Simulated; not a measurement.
Crystal: TlBiTe2.

```
Bi Tl Te
1.0
     2.26333    1.30673    7.70588
    -2.26333    1.30673    7.70588
     0.00000   -2.61347    7.70588
Bi Tl Te
1 1 2
Cartesian
  0.0000 0.0000 11.5588
  0.0000 0.0000 0.0000
  0.0000 0.0000 5.7794
  0.0000 0.0000 17.3382
```

Base run:

```yaml
Program: an electronic-structure code
Functional: PBEsol
Potentials_or_basis: all-electron LAPW, scalar-relativistic
Cutoff: 177 eV (chosen from the basis error)
Basis_error_allowed: 0.001 eV/atom
k_mesh: 7 × 7 × 7
Occupations: fermi-dirac, width 0.05 eV
Spin: no spin polarisation
```

Its results: band gap on the k mesh 0.27 eV, direct; pressure -1.7 GPa; largest force 0.798 eV/Å.

The run is repeated on the same cell with these changes: functional from PBEsol to LDA; basis error allowed from 0.001 eV/atom to 0.002 eV/atom. What comes out?

Band gap on the k mesh 0.26 eV, direct; pressure -3.0 GPa; largest force 0.781 eV/Å.

Caveats: spin-orbit coupling is left out, which as a rule narrows the gap of such compounds by several tenths of an eV; the cell's inner coordinates are idealised or old, which leaves forces on the atoms; an odd mesh through Γ misses points on the zone boundary, where band edges often lie (some runs).

Wall times with 4 atoms in the input: LDA band structure, 32 s on 2 threads of AMD EPYC 7R43 (Zen 3); PBEsol single point, 32 s on 2 threads of Intel Xeon Platinum 8259CL (Skylake/Cascade Lake). The times give a sense of scale, and aren't a controlled comparison. The hosts were shared with other jobs. The program was a development build.
